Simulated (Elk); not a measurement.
**K: Kohn–Sham core eigenvalues**

```
K
1.0
     2.43796   -4.04761    0.00000
     2.43796    4.04761    0.00000
     0.00000    0.00000    7.81180
K
2
Direct
  0.82061 0.17939 0.25000
  0.17939 0.82061 0.75000
```

Atom numbers follow the list: K1, K2.

Structure from Materials Project entry mp-972981 (possibly hypothetical), not relaxed further.

Level of theory: Elk 11.2.3 with local patches, DFT, PBE, all-electron APW+lo, Dirac cores, scalar-relativistic bands.

Settings: a Γ-centred 7×7×4 k mesh, Fermi–Dirac smearing of 0.0272 eV, R·Kmax = 8 on the mean sphere radius, lmax = 10, no spin polarisation; local orbitals for empty d or f shells were added to the species files; no run of a second program bears this one out, and levels, gaps and moments can depend on Elk's basis and start.

Levels are Kohn–Sham eigenvalues in eV below the Fermi level. Cores are solved by the Dirac equation on point nuclei, without Breit or QED terms; the bands are scalar-relativistic. These are initial-state values: measured binding energies are usually larger (except deep s levels of the heaviest atoms), while splittings and shifts carry over better.

K1 (sphere radius 2.40 bohr, 17.57 e inside): 1s 3518.6, 2s 350.11, 2p1/2 278.75, 2p3/2 275.86

**Question.** What are the spin–orbit splittings of the core shells of K1?

**Answer.** 2p 2.9 eV.

Timing: the Elk run behind this (2 atoms in its input) took 4.5 min (wall time) on one thread of AMD EPYC 7R43 (Zen 3). Command: `OMP_NUM_THREADS=1 elk`. The host was shared with other jobs.
